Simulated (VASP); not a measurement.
# LuH2 (Fm-3m) in VASP: notebook

One crystal, LuH2, is run at these levels: PBEsol, r2SCAN; tasks: single point.

All numbers are computed with VASP 6.6.1; they aren't measurements. Logs are shortened: lines on timing, memory, paths and dates and some standing lists are left out, and cuts for length are marked.

### 1 Starting point

Symmetry: Fm-3m, No. 225, cubic system. Conventional cell: a = 5.033 Å, b = 5.033 Å, c = 5.033 Å, α = 90.00°, β = 90.00°, γ = 90.00°. Lu (site symmetry m-3m) has 8 H at 2.18 Å as nearest neighbours. Around H (site symmetry -43m) lie 4 Lu at 2.18 Å.

### 2 Single point, PBEsol

INCAR

```
PREC = Accurate
ENCUT = 520
EDIFF = 1E-7
ISMEAR = 0
SIGMA = 0.05
LREAL = F
LASPH = T
NELM = 60
ALGO = Normal
ISIF = 2
LWAVE = F
LCHARG = T
GGA = PS
LELF = T
LVHAR = T
```

KPOINTS

```
regular mesh
0
Gamma
  9 9 9
```

POSCAR

```
LuH2
3.5589
    0.000000000000      0.707100508584      0.707100508584
    0.707100508584      0.000000000000      0.707100508584
    0.707100508584      0.707100508584      0.000000000000
Lu H
1 2
Direct
    0.0000000000      0.0000000000      0.0000000000
    0.7500000000      0.7500000000      0.7500000000
    0.2500000000      0.2500000000      0.2500000000
```

Potentials or basis: VASP PAW PBE potentials, release 64 (Lu, H).

Run with:

```console
cat potpaw_PBE.64/Lu/POTCAR potpaw_PBE.64/H/POTCAR > POTCAR
mpirun -np 1 vasp_std > vasp.out
```

OUTCAR:

```text
PREC = Accurate
   ENCUT = 520
   EDIFF = 1E-7
   ISMEAR = 0
   LREAL = F
   LASPH = T
   NELM = 60
   ISIF = 2
   GGA = PS

 ion  position               nearest neighbor table
   1  0.000  0.000  0.000-   2 2.18   2 2.18   2 2.18   2 2.18   3 2.18   3 2.18   3 2.18   3 2.18

   2  0.750  0.750  0.750-   1 2.18   1 2.18   1 2.18   1 2.18
   3  0.250  0.250  0.250-   1 2.18   1 2.18   1 2.18   1 2.18

  LATTYP: Found a face centered cubic cell.
 ALAT       =     5.0330000000

  Lattice vectors:

 A1 = (   0.0000000000,   2.5165000000,   2.5165000000)
 A2 = (   2.5165000000,   0.0000000000,   2.5165000000)
 A3 = (   2.5165000000,   2.5165000000,   0.0000000000)

Analysis of symmetry for initial positions (statically):
=====================================================================
 Subroutine PRICEL returns:
 Original cell was already a primitive cell.

 Routine SETGRP: Setting up the symmetry group for a
 face centered cubic supercell.

 Subroutine GETGRP returns: Found 48 space group operations
 (whereof 48 operations were pure point group operations)
 out of a pool of 48 trial point group operations.

The static configuration has the point symmetry O_h .

Analysis of symmetry for dynamics (positions and initial velocities):
=====================================================================
 Subroutine PRICEL returns:
 Original cell was already a primitive cell.

 Routine SETGRP: Setting up the symmetry group for a
 face centered cubic supercell.

 Subroutine GETGRP returns: Found 48 space group operations
 (whereof 48 operations were pure point group operations)
 out of a pool of 48 trial point group operations.

The dynamic configuration has the point symmetry O_h .

 Subroutine INISYM returns: Found 48 space group operations
 (whereof 48 operations are pure point group operations),
 and found     1 'primitive' translations

----------------------------------------------------------------------------------------

                                     Primitive cell

  volume of cell :      31.8728

  direct lattice vectors                    reciprocal lattice vectors
     0.000000000  2.516500000  2.516500000    -0.198688655  0.198688655  0.198688655
     2.516500000  0.000000000  2.516500000     0.198688655 -0.198688655  0.198688655
     2.516500000  2.516500000  0.000000000     0.198688655  0.198688655 -0.198688655

  length of vectors
     3.558868430  3.558868430  3.558868430     0.344138845  0.344138845  0.344138845
[... 84 lines left out ...]
   LREAL  =      F    real-space projection
   EDIFFG = 0.1E-05   stopping-criterion for IOM
   NSW    =      0    number of steps for IOM
   IBRION =     -1    ionic relax: 0-MD 1-quasi-New 2-CG
   NFREE  =      0    steps in history (QN), initial steepest desc. (CG)
   ISIF   =      2    stress and relaxation
   ISYM   =      2    0-nonsym 1-usesym 2-fastsym
   POTIM  = 0.5000    time-step for ionic-motion
   TEBEG  =    0.0;   TEEND  =   0.0 temperature during run
   PSTRESS=    0.0 pullay stress
   NELECT =      27.0000    total number of electrons
   NUPDOWN=      -1.0000    fix difference up-down
   EMIN   =  10.00;   EMAX   =-10.00  energy-range for DOS
   EFERMI =   0.00;   METHOD = LEGACY
   ISMEAR =     0;   SIGMA  =   0.05  broadening in eV -4-tet -1-fermi 0-gaus
   EFERMI_NEDOS =   21; number of points for ismear=-14 and -15
   IALGO  =     38    algorithm
   IMIX   =      4    mixing-type and parameters
     AMIX     =   0.40;   BMIX     =  1.00
     AMIX_MAG =   1.60;   BMIX_MAG =  1.00
  volume/ion in A,a.u.               =      10.62        71.70
  Fermi-wavevector in a.u.,A,eV,Ry     =   1.549016  2.927215 32.646494  2.399450
  Thomas-Fermi vector in A             =   2.653883
   LORBIT       =      0    0 simple, 1 ext, 2 COOP (PROOUT), +10 PAW based schemes
   GGA     = PS    functional components
   LHFCALC =     F    Hartree Fock is set to
   AEXX    =    0.0000 exact exchange contribution
   IVDW    =     0    specifies the selected vdW correction
   LEPSILON=     F    determine dielectric tensor
   LRPA    =     F    only Hartree local field effects (RPA)
 non-spin polarized calculation
 Gauss-broadening in eV      SIGMA  =   0.05
  energy-cutoff  :      520.00
  volume of cell :       31.87
 maximum number of plane-waves:       881
   NGX = 13   NGY = 13   NGZ = 13

 number of electron      27.0000002 magnetization

 Free energy of the ion-electron system (eV)
  ---------------------------------------------------
  ext. energy  EPLUGINS =         0.00000000
  ---------------------------------------------------
  free energy    TOTEN  =       -13.68163818 eV

  energy without entropy =      -13.68058058  energy(sigma->0) =      -13.68110938

 E-fermi :   2.5067     XC(G=0): -11.1898

 val. band max:        2.4923109169   @ k =  -0.3333   0.2222   0.0000
 cond. band min:       2.5824186436   @ k =  -0.4444   0.2222   0.1111
 fundamental gap:      0.0901077267
 Fermi energy:         2.5066503391

 k-point     1 :       0.0000    0.0000    0.0000
  band No.  band energies     occupation
      1     -53.6160      2.00000
      2     -24.1290      2.00000
      3     -24.1290      2.00000
      4     -24.1290      2.00000
      5      -6.7533      2.00000
      6      -2.6807      2.00000
[... 457 lines left out ...]
      4     -24.2725      2.00000
      5      -2.7409      2.00000
      6      -2.6916      2.00000
[... 9 lines left out ...]
     16       7.7294      0.00000
     17       8.3970      0.00000

 [... further k-points ...]

------------------------ aborting loop because EDIFF is reached ----------------------------------------

  FORCE on cell =-STRESS in cart. coord.  units (eV):
  Direction    XX          YY          ZZ          XY          YZ          ZX
  --------------------------------------------------------------------------------------
  -------------------------------------------------------------------------------------
  Total       -0.7523207     -0.7523207     -0.7523207      0.0000000      0.0000000     -0.0000000
  in kB      -37.8174979    -37.8174979    -37.8174979      0.0000000      0.0000000     -0.0000000
  external PRESSURE =     -37.8174979 kB  Pullay stress =       0.0000000 kB

 VOLUME and BASIS-vectors are now :
 -----------------------------------------------------------------------------
  energy-cutoff  :      520.00
  volume of cell :       31.87
      direct lattice vectors                 reciprocal lattice vectors
     0.000000000  2.516500000  2.516500000    -0.198688655  0.198688655  0.198688655
     2.516500000  0.000000000  2.516500000     0.198688655 -0.198688655  0.198688655
     2.516500000  2.516500000  0.000000000     0.198688655  0.198688655 -0.198688655

 POSITION                                       TOTAL-FORCE (eV/Angst)
 -----------------------------------------------------------------------------------
      0.00000      0.00000      0.00000         0.000000      0.000000      0.000000
      3.77475      3.77475      3.77475         0.000000      0.000000     -0.000000
      1.25825      1.25825      1.25825        -0.000000     -0.000000      0.000000
 -----------------------------------------------------------------------------------
    total drift:                               -0.000000     -0.000000     -0.000000

  FREE ENERGIE OF THE ION-ELECTRON SYSTEM (eV)
  ---------------------------------------------------
  free  energy   TOTEN  =       -13.6816381783 eV

  energy  without entropy=      -13.6805805751  energy(sigma->0) =      -13.68110938
```

stdout:

```text
POSCAR found type information on POSCAR LuH
 POSCAR found :  2 types and       3 ions
 scaLAPACK will be used
 -----------------------------------------------------------------------------
|                                                                             |
|                                                                             |
|     You enforced a specific xc type in the INCAR file but a different       |
|     I HOPE YOU KNOW WHAT YOU ARE DOING!                                     |
|                                                                             |
 -----------------------------------------------------------------------------

 LDA part: xc-table for (Slater+PW92), standard interpolation
 POSCAR, INCAR and KPOINTS ok, starting setup
 FFT: planning ... GRIDC
 FFT: planning ... GRID_SOFT
 FFT: planning ... GRID
 WAVECAR not read
 entering main loop
```

Run time: 14 s. Hardware: 1 thread of Intel Xeon 6975P-C (Granite Rapids), shared host; peak memory 0.17 GiB.

What came out:

```
Free energy            : -13.6816 eV
Pressure               : -3.8 GPa
Band gap on the k mesh : none (metal or under the smearing width)
```

Levels at points of the mesh, in eV from the Fermi level:
| k point | band 10 | band 11 | band 12 | band 13 | band 14 | band 15 | band 16 | band 17 |
| --- | --- | --- | --- | --- | --- | --- | --- | --- |
| (0.00, 0.00, 0.00) | -4.81 | -4.81 | -4.81 | -0.41 | 1.39 | 1.39 | 1.39 | 4.22 |

Caveat: the PAW data sets were made with another functional, which shifts forces and pressure a little.

(Continued in part 2 of 2.)
